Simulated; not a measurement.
A relaxation computed with an electronic-structure code, from input to last step.

```yaml
crystal:
  lattice:
    - [2.9112654339, 0.0, 0.0]
    - [-1.4556327169, 2.5212298229, 0.0]
    - [0.0, 0.0, 2.8338058878]
  atoms:
    - { symbol: Mn, position: [0.0, 0.0, 0.0], spin: 1.8 }
    - { symbol: B, position: [0.3333333333, 0.6666666667, 0.5] }
    - { symbol: B, position: [0.6666666667, 0.3333333333, 0.5] }
basis:
  ecutwfc: 420
kpoints:
  mp_grid: { grid: [18, 18, 14] }
hamiltonian:
  xc: pbe
scf:
  occupations: { method: gaussian, width: 0.1 }
output:
  forces: true
  stress: true
  eigenvalues: true
  populations: true
magnetization:
  spin_polarized: true
relax:
  adjacent_minimum: "off"
  f_tol: 0.008
  max_steps: 50
  cell: { stress_tol: 0.08, p_target: 25.0 }
```

```bash
dft run input.yaml --threads 1 --pin off --max-ram 1331MiB --backend cpu --events-out ev --progress --plain --runs-dir out
```

Level of theory: DFT PBE, scalar-relativistic, plane waves, PAW.

Of 4 frames 3 are shown, positions in Å and forces in eV/Å; the SCF threshold varies from step to step. Steps run on the plane waves of an earlier cell, with a Pulay correction in the pressure. The basis is chosen afresh for the last frame, the zero of the energies, and at times for earlier ones too; energy and pressure step there, also at an unchanged geometry. The relaxation lowers the enthalpy F + PV at the target pressure, so the free energy itself can rise.

```xyz
3
Lattice="2.9113 0.0000 0.0000 -1.4556 2.5212 0.0000 0.0000 0.0000 2.8338" Properties=species:S:1:pos:R:3:forces:R:3 pbc="T T T" step=1 free_energy_over_end_meV_per_atom=2.47 pressure_GPa=26.21
Mn    0.0000    0.0000    0.0000    0.0000    0.0000    0.0000
B     0.0000    1.6808    1.4169    0.0000    0.0000    0.0000
B     1.4556    0.8404    1.4169    0.0000    0.0000    0.0000
3
Lattice="2.9176 0.0000 0.0000 -1.4588 2.5267 0.0000 0.0000 0.0000 2.8248" Properties=species:S:1:pos:R:3:forces:R:3 pbc="T T T" step=2 free_energy_over_end_meV_per_atom=0.81 pressure_GPa=25.45
Mn    0.0000    0.0000    0.0000    0.0000    0.0000    0.0000
B     0.0000    1.6845    1.4124    0.0000    0.0000    0.0000
B     1.4588    0.8422    1.4124    0.0000    0.0000    0.0000
3
Lattice="2.9213 0.0000 0.0000 -1.4606 2.5299 0.0000 0.0000 0.0000 2.8195" Properties=species:S:1:pos:R:3:forces:R:3 pbc="T T T" step=4 free_energy_over_end_meV_per_atom=0.00 pressure_GPa=25.01
Mn    0.0000    0.0000    0.0000    0.0000    0.0000    0.0000
B     0.0000    1.6866    1.4098    0.0000    0.0000    0.0000
B     1.4606    0.8433    1.4098    0.0000    0.0000    0.0000
```

Only parallel moments were tried here.

Time and hardware: the run behind this (3 atoms in its input) took 31 s on one thread (processor not recorded). The program was a development build.
